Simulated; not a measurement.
# TiGe2 (Fddd), random displacements

Method: DFT PBEsol, scalar-relativistic, plane waves, PAW. Settings: plane waves to 420 eV, k-mesh 12×12×12 (Γ-centred), Gaussian smearing 0.15 eV. No spin polarisation. Energies are free energies at this smearing, counted from the undisturbed cell; pressure is positive in compression.

Reference structure (relaxed at this level; it needn't be the usual structure):

```xyz
6
Lattice="0.0000 4.3663 4.2630 2.4962 0.0000 4.2630 2.4962 4.3663 0.0000" Properties=species:S:1:pos:R:3 pbc="T T T"
Ti    0.0000    0.0000    0.0000
Ti    1.2481    2.1831    2.1315
Ge    2.4962    4.3663    5.6981
Ge    2.4962    4.3663    2.8278
Ge    3.7443    6.5494    4.9593
Ge    3.7443    6.5494    7.8296
```

The atoms are displaced (Å, in the unstrained cell):

```csv
atom,ux,uy,uz
Ti1,-0.123,0.102,-0.161
Ti2,-0.026,0.149,0.084
Ge3,-0.148,0.023,-0.074
Ge4,-0.019,-0.134,0.119
Ge5,0.283,-0.093,0.024
Ge6,0.034,-0.047,0.009
```

Strain (Voigt, engineering shear): (-0.0409, 0.0134, 0.0105, 0.0455, -0.0616, 0.0541).

Q: What are the energy change, the stress and the forces?

A: ΔE = 214.9 meV/atom; stress (xx, yy, zz, yz, xz, xy; compression positive) (14.82, 7.60, 3.30, -0.67, 7.37, -5.11) GPa.
```
atom Fx (eV/Å) Fy Fz
 Ti1       1.51  -2.09   0.36
 Ti2       0.02  -1.93  -0.02
 Ge3       0.22   0.79   0.15
 Ge4      -0.29   1.67  -0.76
 Ge5      -2.45   1.57   0.47
 Ge6       0.99  -0.02  -0.21
```

Cost: 1 run of about 5.1 core-minutes, on Arm Neoverse V2 (shared hosts).